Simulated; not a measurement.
# BeTe (F-43m): further runs

One crystal, BeTe, is run at these levels: r2SCAN, rPW86-PBE+rVV10; tasks: elastic constants, single point, equation of state.

Program: an electronic-structure code. These are calculated values, not measurements. Logs are shortened: lines on timing, memory, paths and dates and some standing lists are left out, and cuts for length are marked.

## 1. The crystal as given

Symmetry: F-43m, No. 216, cubic system. Conventional cell: a = 5.540 Å, b = 5.540 Å, c = 5.540 Å, α = 90.00°, β = 90.00°, γ = 90.00°. Te (site symmetry -43m) is surrounded by 4 Be at 2.40 Å. Be (site symmetry -43m) has 4 Te at 2.40 Å as nearest neighbours.

## 2. Elastic constants, r2SCAN

Contents of input.yaml:

```yaml
crystal:
  lattice:
    - [0.0, 2.77, 2.77]
    - [2.77, 0.0, 2.77]
    - [2.77, 2.77, 0.0]
  atoms:
    - { symbol: Te, position: [0.75, 0.75, 0.75] }
    - { symbol: Be, position: [0.0, 0.0, 0.0] }
hamiltonian:
  xc: r2scan
  pseudopotentials: { kind: paw }
kpoints:
  mp_grid: { grid: [7, 7, 7] }
scf:
  occupations: { method: fixed }
output:
  forces: true
  stress: true
elastic:
  mode: relaxed_ion
  stencil: two_point
```

Potentials or basis: built-in PAW.

Launch:

```console
> dft run input.yaml --threads 2 --pin off --max-ram 5120MiB --backend cpu --events-out ev --progress --plain --runs-dir out
```

The log of the run:

```text
Warning: RAYON_NUM_THREADS=2 ignored (pool sized by the plan → 2); use --threads N
Engine: dft, aarch64-unknown-linux-gnu
Pseudopotentials: kind: paw
Pseudopotential: Te, paw, valence charge 16, recommended cutoff 500 eV (meta_gga), Te.paw
Pseudopotential: Be, paw, valence charge 2, recommended cutoff 500 eV (meta_gga), Be.paw
Functional definition: r2SCAN
  parameter k0 = 0.174
  parameter k1 = 0.065
  parameter a1 = 4.9479
  exchange = r2scan_x(k0 = k0, k1 = k1, a1 = a1)
  correlation = r2scan_c
Crystal: 2 atoms, lattice volume = 42.508 Å³
Basis set: ecut = 500 eV, 1067 PW (Γ), exchange–correlation on 120×120×120 points (64 copies of the dense FFT grid, shifted against one another)
Bands: 13, of which v1, the nominal top of the filled ones, is band 9 counted from 1 (8 counted from 0)
Symmetry: 24 space group operations
Space group: F-43m (ITA 216), of the structure as read, at distance tolerance 3.5e-5 Å
k-points: 20 of 343 (time reversal used)
Non-local potential: Te, projectors of the file, l = 0: 2, l = 1: 2, l = 2: 2, l = 3: 2
Non-local potential: Be, projectors of the file, l = 0: 2, l = 1: 2, l = 2: 1
PAW form: soft (Blöchl's): semilocal exchange-correlation on the pseudo side does not see the compensation charge
PAW frozen core: Te, regenerated for the run's functional (the file was generated under x = pbe(κ = 0.804, μ = 0.2195149727645171), c = pbe(β = 0.06672455060314922))
PAW frozen core: Be, regenerated for the run's functional (the file was generated under x = pbe(κ = 0.804, μ = 0.2195149727645171), c = pbe(β = 0.06672455060314922))
PAW one-centre angular grid: Te, 590 points (default); XC on 160 Gauss nodes
PAW one-centre angular grid: Be, 302 points (default); XC on 255 of its mesh's 2635 points in the sphere
Initial density: superposition of atomic densities (neutral atoms: chi_scale 0, normalization atom), corrected by the library's trained network
Initial wavefunctions: pseudopotential atomic-orbital guess
Functional: x = r2scan, c = r2scan; τ floored in thin density (d = 2e-4 eV/Å³)
SCF iter   1: F=—  HF=-7089.017522 eV  |F-HF|=—  |Δ(HF+E_count)|=         —  Δρ=3.66e-3  dr2=8.70e-3  dr2_τ=1.97e-2  ethr=1.77e-3  ⟨swp⟩=4.8  Hψ=1397  notcnv=0  defer=30
preconditioner: auto → none  [insulator: Δε(μ)=2.221 eV  Ē_g=11.272 eV  n_scr=14 (ndim 8)  ℏωp=16.1 eV  f_vac=0.008  ε∞_Penn≈3.0]
SCF iter   2: F=—  HF=-7089.053030 eV  |F-HF|=—  |Δ(HF+E_count)|=   3.55e-2  Δρ=1.75e-3  dr2=9.73e-4  dr2_τ=2.94e-5  ethr=4.83e-5  ⟨swp⟩=3.0  Hψ=582  notcnv=0  defer=35
SCF iter   3: F=—  HF=-7089.053598 eV  |F-HF|=—  |Δ(HF+E_count)|=   5.68e-4  Δρ=5.84e-4  dr2=9.25e-5  dr2_τ=2.87e-6  ethr=5.40e-6  ⟨swp⟩=2.0  Hψ=469  notcnv=0  defer=35
SCF iter   4: F=—  HF=-7089.053652 eV  |F-HF|=—  |Δ(HF+E_count)|=   5.39e-5  Δρ=1.36e-4  dr2=3.98e-6  dr2_τ=1.06e-7  ethr=5.14e-7  ⟨swp⟩=2.0  Hψ=340  notcnv=0  defer=35
SCF iter   5: F=—  HF=-7089.053652 eV  |F-HF|=—  |Δ(HF+E_count)|=   1.42e-7  Δρ=2.59e-5  dr2=1.46e-7  dr2_τ=3.61e-9  ethr=2.21e-8  ⟨swp⟩=2.0  Hψ=322  notcnv=0  defer=19
SCF iter   6: F=—  HF=-7089.053652 eV  |F-HF|=—  |Δ(HF+E_count)|=   4.77e-7  Δρ=3.26e-6  dr2=3.50e-9  dr2_τ=4.59e-11  ethr=8.09e-10  ⟨swp⟩=2.7  Hψ=442  notcnv=0  defer=7
SCF iter   7: F=—  HF=-7089.053652 eV  |F-HF|=—  |Δ(HF+E_count)|=   5.89e-9  Δρ=3.99e-7  dr2=5.81e-11  dr2_τ=2.38e-12  ethr=1.95e-11  ⟨swp⟩=2.0  Hψ=340  notcnv=0  defer=7
SCF iter   8: F=—  HF=-7089.053652 eV  |F-HF|=—  |Δ(HF+E_count)|=  1.07e-10  Δρ=3.77e-8  dr2=8.18e-13  dr2_τ=7.28e-15  ethr=3.23e-13 (applied; sched 1.00e-12)  ⟨swp⟩=2.0  Hψ=341  notcnv=0  defer=7
[... 104 lines left out ...]
  E_kinetic    = 200.968234
  E_local      = -1327.578222  (includes V_loc(G=0)·N_el)
  E_nonlocal   = -305.299919
  E_hartree    = 840.976562
  E_xc         = -134.218484
  E_vxc        = -133.918436  (∫ρ·V_xc dr)
  E_paw        = -4748.258824  (= ΣΔE_a)
  E_vpaw       = -394.326496  (= ΣTr[D̂ρ^β])
  E_aug_tail   = -0.000032  (compensation charges beyond the density's cutoff)
  E_vtau       = 7.579614  (kinetic-family band-sum trace: ∫τ·v_τ [+ j·A + Jᵃ·Aᵃ] dr)
  E_ewald      = -1615.915793
  E_core_change = 0.272828  (= ΣΔE_core)
  E_smearing   = -0.000000  (= −TS)
  E_closure    = 0.000000  (closes the sum)
  Σ components = -7089.053652   (vs F -7089.053652, Δ=0.00e0)
--- Forces (eV/Å), atoms counted from 1 ---
  atom   1  Te    -0.00000000     0.00000000    -0.00000000
  atom   2  Be    -0.00000000     0.00000000     0.00000000
  max |Σ_I F_I| component: 3.19e-16 eV/Å
--- Stress (GPa, compression-positive) ---
        4.225222       0.000000      -0.000000
        0.000000       4.225222       0.000000
       -0.000000       0.000000       4.225222
  P = ⅓ Tr σ = 4.2252 GPa (42.252 kbar)
--- Band table (eV; the first three rows and the last of 20) ---
  k-point 0: bands = ["-29.2110", "-29.2110", "-29.2110", "-29.1886", "-29.1886", "-5.2061", "7.9393", "7.9393", "7.9393", "11.9122", "11.9122", "11.9122", "12.8304"]
  k-point 1: bands = ["-29.2104", "-29.2101", "-29.2101", "-29.1885", "-29.1885", "-4.9871", "6.2293", "7.6103", "7.6103", "12.0196", "12.3909", "12.3909", "14.2844"]
  k-point 2: bands = ["-29.2092", "-29.2083", "-29.2083", "-29.1881", "-29.1881", "-4.3967", "3.7668", "7.0619", "7.0619", "11.8007", "12.9546", "12.9546", "16.2804"]
  k-point 19: bands = ["-29.2086", "-29.2059", "-29.2020", "-29.1896", "-29.1865", "-3.0608", "2.8577", "3.6574", "4.9412", "12.3071", "14.4728", "14.9766", "15.4529"]
--- Elastic constants: 2 strain directions × 2 members + reference (group order 24) ---
  dense FFT box of the reference and of every strained cell: 30×30×30
  strains applied: 11, 23; error gains: componentwise 1.00 (the most a stress slope's error grows in a printed constant), spectral 1.73 (1 for all six strains in a standard setting)
  C = ∂σ_k/∂η_j (tension-positive GPa; Voigt order 11 22 33 23 13 12):
       119.599     53.305     53.305     -0.000      0.000      0.000
        53.305    119.599     53.305     -0.000      0.000     -0.000
        53.305     53.305    119.599     -0.000     -0.000      0.000
         0.000     -0.000      0.000     58.477     -0.000      0.000
         0.000      0.000      0.000      0.000     58.477     -0.000
        -0.000      0.000     -0.000      0.000     -0.000     58.477
  reference stress σ⁰ (GPa):     -4.225     -4.225     -4.225     -0.000      0.000      0.000
  C* (energy form; C + prestress term) asymmetry max|C*_kj − C*_jk| = 3.553e-14 GPa — a small one proves nothing (zero by symmetry where the batch's group is 432, −43m or m−3m); a large one is finite-difference/SCF noise where every solve meets its electron count
  moduli (Voigt/Reuss/Hill, GPa): K = 75.40/75.40/75.40   G = 48.35/44.79/46.57   E = 115.85   ν = 0.244
  mechanically stable: yes (min eigenvalue of sym C = 58.48 GPa)
  strain η (Voigt 11):  stress-route row diagonal C_11 = 119.60 GPa, energy-path curvature d²(F+E_count+ΔE)/dδ²/Ω₀ = 119.58 GPa
         δ    σ_11 (GPa)             F (eV)   n_scf  n_hpsi   n_pw
    -2.000e-3      -4.4650       -7089.0513470       7    8813   1087   relax 0 steps, max|allowed force component| 4.86e-17 eV/Å
     2.000e-3      -3.9866       -7089.0558325       5    7257   1094   relax 0 steps, max|allowed force component| 4.86e-17 eV/Å
  strain η (Voigt 23):  stress-route row diagonal C_44 = 58.48 GPa, energy-path curvature d²(F+E_count+ΔE)/dδ²/Ω₀ = 60.58 GPa
         δ    σ_23 (GPa)             F (eV)   n_scf  n_hpsi   n_pw
    -2.000e-3      -0.1170       -7089.0536204       2    7802   1091   relax 3 steps, max|allowed force component| 6.92e-8 eV/Å
     2.000e-3       0.1170       -7089.0536204       2    7796   1091   relax 2 steps, max|allowed force component| 2.17e-7 eV/Å
```

elastic.tsv:

```text
# convention: tension-positive GPa; Voigt order 11 22 33 23 13 12; engineering shear strains; stresses and constants hold the Pulay correction, whose part of sigma0, of c and of each member's stress the lines and columns named pulay_correction_..._gpa give (of c_energy it is that of c and, on the columns of strains 1 to 3, that of sigma0; of a layer's constants it is that of c in the plane, times a tenth of its plane spacing in ang); where a line pulay_correction_withheld stands none holds it
[... 15 lines left out ...]
6	-2.3569294513e-29	2.3569294515e-29	-5.6051938573e-45	8.0023458424e-47	-7.6080374184e-23	5.8477207756e1	4.6322223661e-17	4.6322223661e-17	4.6322223661e-17	8.0023458424e-47	-7.6080374184e-23	5.8477207756e1	4.4270941379e-32	-4.3982051874e-32	1.0947644253e-47	-9.6296497219e-35	-6.3722598537e-25	1.6400598279e-2
```

Wall time 29 s (2 threads of Arm Neoverse V1, shared host); peak memory 0.5 GiB.

What came out:

```yaml
Free_energy: -7089.0537 eV
Pressure: 4.2 GPa
Band_gap_on_the_k_mesh: 2.27 eV, indirect (least direct gap 3.97 eV)
Elastic_constants_C11_C12_C44: 120, 53, 58 GPa
Voigt_bulk_modulus: 75 GPa
```

Elastic tensor in Voigt notation (GPa, in the Cartesian axes of the cell as first typed):
```
120  53  53   0   0   0
 53 120  53   0   0   0
 53  53 120   0   0   0
  0   0   0  58   0   0
  0   0   0   0  58   0
  0   0   0   0   0  58
```

Caveat: the cell is more than 3 GPa from zero pressure, which shifts response properties; odd divisions of the mesh miss points on the zone boundary, where band edges often lie, so the gap on the mesh can be too wide; spin-orbit coupling is left out, which moves the levels of the heavy elements; the PAW data sets come from PBE, with cores solved anew for the run's functional, which leaves a small shift of forces and pressure. r2SCAN opens gaps a little over a GGA but as a rule still falls short of measured ones.

## 3. Single point, rPW86-PBE+rVV10, 19.98 Å³/atom (volume scaled by 0.94)

Contents of input.yaml:

```yaml
crystal:
  lattice:
    - [0.0, 2.7134535211, 2.7134535211]
    - [2.7134535211, 0.0, 2.7134535211]
    - [2.7134535211, 2.7134535211, 0.0]
  atoms:
    - { symbol: Te, position: [0.75, 0.75, 0.75] }
    - { symbol: Be, position: [0.0, 0.0, 0.0] }
hamiltonian:
  xc: { exchange: rpw86, correlation: pbe }
  pseudopotentials: { kind: paw }
  dispersion: rvv10
kpoints:
  mp_grid: { grid: [8, 8, 8] }
scf:
  occupations: { method: fermi_dirac, width: 0.05 }
output:
  forces: true
  stress: true
  eigenvalues: true
```

Potentials or basis: built-in PAW.

Launch:

```console
> dft run input.yaml --threads 2 --pin off --max-ram 5120MiB --backend cpu --events-out ev --progress --plain --runs-dir out
```

Wall time 1.4 s (2 threads of Arm Neoverse V1, shared host); peak memory 0.32 GiB.

The run converged. Its results:

- Free energy: -7121.4766 eV
- Pressure: 10.4 GPa
- Band gap on the k mesh: 1.70 eV, indirect (least direct gap 3.53 eV)

Caveat: spin-orbit coupling is left out, which moves the levels of the heavy elements; the PAW data sets come from PBE, with cores solved anew for the run's functional, which leaves a small shift of forces and pressure.

## 4. Single point, rPW86-PBE+rVV10, 20.40 Å³/atom (volume scaled by 0.96)

Changes to input.yaml since step 3:

```diff
@@ -2,5 +2,5 @@
   lattice:
-    - [0.0, 2.7134535211, 2.7134535211]
-    - [2.7134535211, 0.0, 2.7134535211]
-    - [2.7134535211, 2.7134535211, 0.0]
+    - [0.0, 2.7325629784, 2.7325629784]
+    - [2.7325629784, 0.0, 2.7325629784]
+    - [2.7325629784, 2.7325629784, 0.0]
   atoms:
```

Launch:

```console
> dft run input.yaml --threads 2 --pin off --max-ram 5120MiB --backend cpu --events-out ev --progress --plain --runs-dir out
```

Run time: 1.4 s. Hardware: 2 threads of Arm Neoverse V1, shared host; peak memory 0.33 GiB.

It converged, with:

- Free energy: -7121.5264 eV
- Pressure: 8.4 GPa
- Band gap on the k mesh: 1.75 eV, indirect (least direct gap 3.55 eV)

Caveat: spin-orbit coupling is left out, which moves the levels of the heavy elements; the PAW data sets come from PBE, with cores solved anew for the run's functional, which leaves a small shift of forces and pressure.

## 5. Single point, rPW86-PBE+rVV10, 20.83 Å³/atom (volume scaled by 0.98)

Changes to input.yaml since step 4:

```diff
@@ -2,5 +2,5 @@
   lattice:
-    - [0.0, 2.7325629784, 2.7325629784]
-    - [2.7325629784, 0.0, 2.7325629784]
-    - [2.7325629784, 2.7325629784, 0.0]
+    - [0.0, 2.7514088358, 2.7514088358]
+    - [2.7514088358, 0.0, 2.7514088358]
+    - [2.7514088358, 2.7514088358, 0.0]
   atoms:
@@ -20 +20,5 @@
   eigenvalues: true
+  write_density: true
+  write_potential: true
+  elf: true
+  volumetric_format: npy
```

Launch:

```console
> dft run input.yaml --threads 2 --pin off --max-ram 5120MiB --backend cpu --events-out ev --progress --plain --runs-dir out
```

It took 1.8 s on 2 threads of Arm Neoverse V1, shared host; peak memory 0.33 GiB.

It converged, with:

- Free energy: -7121.5664 eV
- Pressure: 6.7 GPa
- Band gap on the k mesh: 1.80 eV, indirect (least direct gap 3.57 eV)

Caveat: spin-orbit coupling is left out, which moves the levels of the heavy elements; the PAW data sets come from PBE, with cores solved anew for the run's functional, which leaves a small shift of forces and pressure.

## 6. Single point, rPW86-PBE+rVV10, 21.25 Å³/atom

Changes to input.yaml since step 5:

```diff
@@ -2,5 +2,5 @@
   lattice:
-    - [0.0, 2.7514088358, 2.7514088358]
-    - [2.7514088358, 0.0, 2.7514088358]
-    - [2.7514088358, 2.7514088358, 0.0]
+    - [0.0, 2.77, 2.77]
+    - [2.77, 0.0, 2.77]
+    - [2.77, 2.77, 0.0]
   atoms:
```

Potentials or basis: built-in PAW.

Launch:

```console
> dft run input.yaml --threads 2 --pin off --max-ram 5120MiB --backend cpu --events-out ev --progress --plain --runs-dir out
```

Wall time 1.8 s (2 threads of Arm Neoverse V1, shared host); peak memory 0.33 GiB.

It converged, with:

| Item | Value |
| --- | --- |
| Free energy | -7121.5976 eV |
| Pressure | 5.1 GPa |
| Band gap on the k mesh | 1.84 eV, indirect (least direct gap 3.59 eV) |

Caveat: spin-orbit coupling is left out, which moves the levels of the heavy elements; the PAW data sets come from PBE, with cores solved anew for the run's functional, which leaves a small shift of forces and pressure.

## 7. Single point, rPW86-PBE+rVV10, 21.68 Å³/atom (volume scaled by 1.02)

Changes to input.yaml since step 6:

```diff
@@ -2,5 +2,5 @@
   lattice:
-    - [0.0, 2.77, 2.77]
-    - [2.77, 0.0, 2.77]
-    - [2.77, 2.77, 0.0]
+    - [0.0, 2.7883449055, 2.7883449055]
+    - [2.7883449055, 0.0, 2.7883449055]
+    - [2.7883449055, 2.7883449055, 0.0]
   atoms:
```

Launch:

```console
> dft run input.yaml --threads 2 --pin off --max-ram 5120MiB --backend cpu --events-out ev --progress --plain --runs-dir out
```

Run time: 1.8 s. Hardware: 2 threads of Arm Neoverse V1, shared host; peak memory 0.33 GiB.

Results (log left out):

- Free energy: -7121.6207 eV
- Pressure: 3.6 GPa
- Band gap on the k mesh: 1.89 eV, indirect (least direct gap 3.60 eV)

Caveat: spin-orbit coupling is left out, which moves the levels of the heavy elements; the PAW data sets come from PBE, with cores solved anew for the run's functional, which leaves a small shift of forces and pressure.

## 8. Single point, rPW86-PBE+rVV10, 22.10 Å³/atom (volume scaled by 1.04)

Changes to input.yaml since step 7:

```diff
@@ -2,5 +2,5 @@
   lattice:
-    - [0.0, 2.7883449055, 2.7883449055]
-    - [2.7883449055, 0.0, 2.7883449055]
-    - [2.7883449055, 2.7883449055, 0.0]
+    - [0.0, 2.8064515486, 2.8064515486]
+    - [2.8064515486, 0.0, 2.8064515486]
+    - [2.8064515486, 2.8064515486, 0.0]
   atoms:
```

Launch:

```console
> dft run input.yaml --threads 2 --pin off --max-ram 5120MiB --backend cpu --events-out ev --progress --plain --runs-dir out
```

Wall time 1.9 s (2 threads of Arm Neoverse V1, shared host); peak memory 0.34 GiB.

Results (log left out):

- Free energy: -7121.6364 eV
- Pressure: 2.3 GPa
- Band gap on the k mesh: 1.93 eV, indirect (least direct gap 3.62 eV)

Caveat: spin-orbit coupling is left out, which moves the levels of the heavy elements; the PAW data sets come from PBE, with cores solved anew for the run's functional, which leaves a small shift of forces and pressure.

## 9. Single point, rPW86-PBE+rVV10, 22.53 Å³/atom (volume scaled by 1.06)

Changes to input.yaml since step 8:

```diff
@@ -2,5 +2,5 @@
   lattice:
-    - [0.0, 2.8064515486, 2.8064515486]
-    - [2.8064515486, 0.0, 2.8064515486]
-    - [2.8064515486, 2.8064515486, 0.0]
+    - [0.0, 2.8243275181, 2.8243275181]
+    - [2.8243275181, 0.0, 2.8243275181]
+    - [2.8243275181, 2.8243275181, 0.0]
   atoms:
@@ -20,5 +20 @@
   eigenvalues: true
-  write_density: true
-  write_potential: true
-  elf: true
-  volumetric_format: npy
```

Potentials or basis: built-in PAW.

Launch:

```console
> dft run input.yaml --threads 2 --pin off --max-ram 5120MiB --backend cpu --events-out ev --progress --plain --runs-dir out
```

Run time: 1.4 s. Hardware: 2 threads of Arm Neoverse V1, shared host; peak memory 0.33 GiB.

It converged, with:

| Property | Result |
| --- | --- |
| Free energy | -7121.6454 eV |
| Pressure | 1.1 GPa |
| Band gap on the k mesh | 1.97 eV, indirect (least direct gap 3.63 eV) |

Caveat: spin-orbit coupling is left out, which moves the levels of the heavy elements; the PAW data sets come from PBE, with cores solved anew for the run's functional, which leaves a small shift of forces and pressure.

## 10. Equation of state, rPW86-PBE+rVV10

This step only gathers the single runs of the series.

Results:

| Item | Value |
| --- | --- |
| Equilibrium volume | 22.96 Å³/atom (rough: see the caveat) |
| Bulk modulus | 57 GPa (rough) |

Energy against volume, from the lowest point:
| volume (Å³/atom) | energy (meV/atom) |
| --- | --- |
| 19.979 | 84.43 |
| 20.404 | 59.53 |
| 20.829 | 39.51 |
| 21.254 | 23.92 |
| 21.679 | 12.38 |
| 22.104 | 4.52 |
| 22.529 | 0.00 |

Caveat: the potentials were made for another functional, which shifts forces and pressure; the minimum lies near or beyond the end of the volumes run. The run has no spin-orbit coupling, so splittings on Te are missing.
